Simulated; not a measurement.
CuPd (Skaergaardite): equation of state with LDA

Crystal: CuPd (Skaergaardite).

```
Pd Cu
1.0
     2.98800    0.00000    0.00000
     0.00000    2.98800    0.00000
     0.00000    0.00000    2.98800
Pd Cu
1 1
Direct
  0.50000 0.50000 0.50000
  0.00000 0.00000 0.00000
```

| Property | Result |
| --- | --- |
| Program | unnamed code |
| Task | equation of state |
| Functional | LDA |
| Potentials or basis | built-in PAW |
| Cutoff | 420 eV |
| Density cutoff | 1680 eV |
| k mesh | 9 × 9 × 9 |
| Occupations | fermi-dirac, width 0.05 eV |
| Spin | no spin polarisation |

| Quantity | Value |
| --- | --- |
| Equilibrium volume | 12.58 Å³/atom (rough: see the caveat) |
| Bulk modulus | 207 GPa (rough) |

Energy against volume, from the lowest point:
```tsv
volume (Å³/atom)	energy (meV/atom)
12.538	0.00
12.805	2.49
13.072	11.52
13.339	26.25
13.605	45.97
13.872	70.07
14.139	97.96
```

All runs of the series together: 7 s on 2 threads of Arm Neoverse V2, on a shared host.

Caveat: the minimum lies near or beyond the end of the volumes run.
